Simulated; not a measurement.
InNi3N: single point with PBE

InNi3N:

```
CELL_PARAMETERS angstrom
3.83986 0.00000 0.00000
0.00000 3.83986 0.00000
0.00000 0.00000 3.83986
ATOMIC_POSITIONS crystal
In 0.00000 0.00000 0.00000
Ni 0.00000 0.50000 0.50000
Ni 0.50000 0.00000 0.50000
Ni 0.50000 0.50000 0.00000
N 0.50000 0.50000 0.50000
```

The cell comes from a database or a generator and needn't be the stable form of this composition.

| Item | Value |
| --- | --- |
| Program | unnamed code |
| Task | single point |
| Functional | PBE |
| Potentials or basis | built-in PAW |
| Cutoff | 420 eV (not typed: the program's choice for these potentials) |
| k mesh | 7 × 7 × 7 |
| Occupations | fermi-dirac, width 0.05 eV |
| Spin | collinear spin, antiferromagnetic start |
| Starting moments | [0.0, 1.0, -1.0, 1.0, 0.0] μB |

The pressure is 5.7 GPa and the band gap on the k mesh is none (metal or under the smearing width). The net moment is 0.00 μB per cell and the absolute moment is 0.00 μB per cell.

Levels at points of the mesh, in eV from the Fermi level:
Spin up:
| k point | band 34 | band 35 | band 36 | band 37 | band 38 | band 39 |
| --- | --- | --- | --- | --- | --- | --- |
| (0.00, 0.00, 0.00) | -0.91 | -0.91 | -0.77 | 0.81 | 2.30 | 2.30 |
Spin down:
```tsv
k point	band 33	band 34	band 35	band 36	band 37	band 38	band 39	band 40
(0.00, 0.00, 0.00)	-0.91	-0.91	-0.91	-0.77	0.81	2.30	2.30	2.30
```

Run time: 25 s on 2 threads of Arm Neoverse V1 (shared host), peak memory 0.54 GiB.

Caveat: the starting moments weren't kept. With open d or f shells a metallic result of PBE can be an artefact of self-interaction; +U or a hybrid may open a gap.
